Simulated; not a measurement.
Runs of the program on CrB2. It takes space group P6/mmm (No. 191, hexagonal). The conventional cell has a = 2.970 Å, b = 2.970 Å, c = 3.070 Å, α = 90.00°, β = 90.00°, γ = 120.00°. Cr (site symmetry 6/mmm) is surrounded by 12 B at 2.30 Å. B (site symmetry -6m2) is surrounded by 3 B at 1.71 Å.

```csv
task,level,U,cell,k mesh,cutoff (eV),points for each segment of the path,hubbard projectors,double counting,mesh quality,gap on the mesh (eV),pressure (GPa),moment (μB),relaxed volume (Å³/atom)
relaxation of cell and atoms,LDA,-,relaxed,10 × 10 × 9,420,-,-,-,not flagged,-,0.0,0.24,7.15
band structure,HSE06,-,as given,5 × 5 × 5,420,4,-,-,coarse,none,-,2.16,-
phonons,PBEsol,-,as given,9 × 9 × 7,420,-,-,-,not flagged,none,-,1.08,-
relaxation of cell and atoms,PBEsol+D4,-,relaxed,7 × 7 × 7,420,-,-,-,not flagged,none,0.0,0.44,7.22
relaxation of cell and atoms,PBEsol,-,relaxed,10 × 10 × 9,420,-,-,-,not flagged,-,0.0,0.53,7.36
projected density of states,PBEsol+U,Cr d U = 6 eV,as given,10 × 10 × 9,420,-,ortho-atomic (the default),fll (the default),not flagged,none,(a),(b),-
projected density of states,PBEsol+U,Cr d U = 2 eV,as given,10 × 10 × 9,420,-,ortho-atomic (the default),fll (the default),not flagged,none,0.9,2.15,-
relaxation of cell and atoms,r2SCAN+D3(BJ),-,relaxed,10 × 10 × 9,500,-,-,-,not flagged,none,0.0,1.98,(c)
```

Alike in all rows: potentials or basis built-in PAW; spin collinear, ferromagnetic start; smearing fermi-dirac 0.05 eV.

Problem. Estimate the missing entries.

Solution. (a) 25.2; (b) 2.99; (c) 7.74.

Caveats: some runs use coarse meshes; the PAW data sets come from PBE, with cores solved anew for the run's functional, which leaves a small shift of forces and pressure; a cell with one magnetic atom can't hold antiferromagnetic order, which such compounds often take (some runs); the plane-wave basis is chosen anew once the cell has moved, so the energies of steps on either side of that aren't comparable (some runs); the magnetic or orbital state may not be the lowest (some runs); pairwise dispersion overbinds metals, which lowers pressure and volume (some runs); the U is typed as a test and isn't derived for this compound (some runs).

A k mesh can miss the band edges.

A gap of «none» marks a metal or a gap under the smearing width.

Not every run made on this cell is shown here.

Timing: 8 timed runs behind this needed 6.7 s to 4.4 min of wall time each (median 24 s), on 2 threads of various AMD EPYC, Arm Neoverse and Intel Xeon processors. Of these: PBEsol cell relaxation (3 atoms), 6.7 s; LDA cell relaxation (3 atoms), 7.7 s; PBEsol phonon run, 17 s; r2SCAN+D3(BJ) cell relaxation (3 atoms), 22 s; PBEsol+D4 cell relaxation (3 atoms), 26 s; HSE06 band structure (3 atoms), 4.4 min. Launch command: `dft run input.yaml --threads 2 --pin off --max-ram 5632MiB --backend cpu --events-out ev --progress --plain --runs-dir out`. This isn't a like-for-like benchmark. The hosts were shared, and the program was a development build.
